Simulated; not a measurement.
Zr₃N₂ (R-3c), a sublattice moved along a line

Computed with an electronic-structure code, DFT PBEsol, scalar-relativistic, plane waves, PAW. The runs took a 420 eV cutoff, a Γ-centred 9×9×9 mesh and Gaussian smearing (0.15 eV). No spin polarisation. Energies are free energies at this smearing, counted from the undisturbed cell; pressure is positive in compression.

Reference structure (relaxed at this level; it needn't be the usual structure):

```xyz
10
Lattice="2.7997 1.6164 5.1927 -2.7997 1.6164 5.1927 0.0000 -3.2328 5.1927" Properties=species:S:1:pos:R:3 pbc="T T T"
Zr    0.9798   -1.6164    6.4909
Zr   -1.8897   -0.0403    6.4909
Zr    0.9099    1.6567    6.4909
Zr   -0.9099   -1.6567    9.0873
Zr    1.8897    0.0403    9.0873
Zr   -0.9798    1.6164    9.0873
N     0.0000    0.0000    5.2756
N     0.0000    0.0000    2.5135
N     0.0000    0.0000   13.0648
N     0.0000    0.0000   10.3026
```

Every N atom is moved by x along the Cartesian unit vector (0.436, -0.719, 0.541); the cell and all other atoms stay fixed. The cell is metallic on the mesh throughout.

x (Å), ΔE (meV/cell) and a bar:
```
  -0.3000     1919.4 ##############################
  -0.1500      465.5 #######
   0.0000        0.0
   0.2250     1060.1 #################
```

Timing: 4 of the runs behind this (PBEsol single point; inputs of 10 atoms) took 38 s to 5.8 min of wall time each, on 2 threads of Arm Neoverse N1. Launch command: `dft run input.yaml --threads 2 --pin off --max-ram 5120MiB --backend cpu --events-out ev --progress --plain --runs-dir out`. The hosts were shared, so the times are rough. The program was a development build.
